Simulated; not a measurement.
MoW: the effect of functional

The system is MoW.

```
W Mo
1.0
     1.60007   -2.26370    0.00000
     1.60007    2.26370    0.00000
     0.00000    0.00000    4.54563
W Mo
1 1
Direct
  0.50000 0.50000 0.50000
  0.00000 0.00000 0.00000
```

The cell comes from a database or a generator and needn't be the stable form of this composition.

The cell isn't the ideal one: volume scaled by 1.04.

Alike in all runs:

* Program: an electronic-structure code
* Task: single point
* Potentials or basis: built-in PAW
* k mesh: 10 × 10 × 6
* Occupations: fermi-dirac, width 0.05 eV
* Spin: no spin polarisation

Task: One run gave: pressure -11.3 GPa. Which functional did it use?
A. LDA
B. PBEsol
C. r2SCAN

Result: C.

| functional | cutoff | pressure (GPa) |
| --- | --- | --- |
| LDA | 420 eV (not typed: the program's choice for these potentials) | -20.5 |
| PBEsol | 420 eV (not typed: the program's choice for these potentials) | -15.7 |
| r2SCAN | 500 eV (not typed: the program's choice for these potentials) | -11.3 |

Caveats: the PAW data sets come from PBE, with cores solved anew for the run's functional, which leaves a small shift of forces and pressure.

Runs at the PBE level aren't shown here.

Wall time of the runs with 2 atoms in the input: PBEsol single point, 2.8 s; LDA single point, 3.3 s; r2SCAN single point, 7.9 s. They ran on one thread of Intel Xeon at 2.3 GHz. This isn't a like-for-like benchmark. The hosts were shared with other jobs. The program was a development build.
